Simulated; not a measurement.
A plane-wave DFT run (scalar-relativistic PAW potentials unless the input names others): input and command.

```yaml
crystal:
  lattice:
    - [4.7441757572, -0.0194799783, -0.0369857408]
    - [0.0194799783, -4.7168607804, -0.0320707395]
    - [0.0369857408, -0.0320707395, -4.7655917511]
  atoms:
    - { symbol: B, position: [0.0135600651, 0.4858787455, 0.5048411549] }
    - { symbol: B, position: [0.4677253474, 0.0091830534, 0.4968237717] }
    - { symbol: B, position: [0.5139101097, 0.4814742317, 0.0366770211] }
    - { symbol: B, position: [0.0121740241, 0.0202280581, -0.006494018] }
    - { symbol: As, position: [0.7317732523, 0.7545979311, 0.7397844225] }
    - { symbol: As, position: [0.2387596626, 0.2403493356, 0.7374863509] }
    - { symbol: As, position: [0.2658175519, 0.7768053737, 0.2478699904] }
    - { symbol: As, position: [0.7562799868, 0.2314832709, 0.2430113064] }
basis:
  ecutwfc: 420
kpoints:
  mp_grid: { grid: [6, 6, 6] }
hamiltonian:
  xc: lda
  pseudopotentials: { kind: nc }
scf:
  occupations: { method: gaussian, width: 0.05 }
  max_iter: 75
output:
  forces: true
  eigenvalues: true
  stress: true
magnetization:
  spin_polarized: true
  spin_orbit: true
```

```bash
dft run input.yaml --threads 2 --pin off --max-ram 5120MiB --backend cpu --events-out ev --progress --plain --runs-dir out
```

What will the program do with this input?

The program refuses it, because of spin-orbit coupling on scalar files and without noncollinear: true (magnetization: not typed → {"spin_polarized": true, "spin_orbit": true}; hamiltonian.pseudopotentials: not typed → {"kind": "nc"}). Without those keys it is accepted.

Abridged log:
```
Error: 2 input errors — fix all and re-run
  1. inconsistent input (magnetization.spin_orbit, magnetization.noncollinear): true requires noncollinear: true — spin–orbit coupling acts on 2-spinor wavefunctions; set both flags
  2. inconsistent input (magnetization.spin_orbit, hamiltonian.pseudopotentials.kind): true requires a fully-relativistic hamiltonian.pseudopotentials.kind (nc_fr or paw_fr), or kind: all_electron without datasets and paw, which then solves Dirac's equation on LAPW. paw_fr resolves this project's PAW files (source: dft) by j as it reads them
```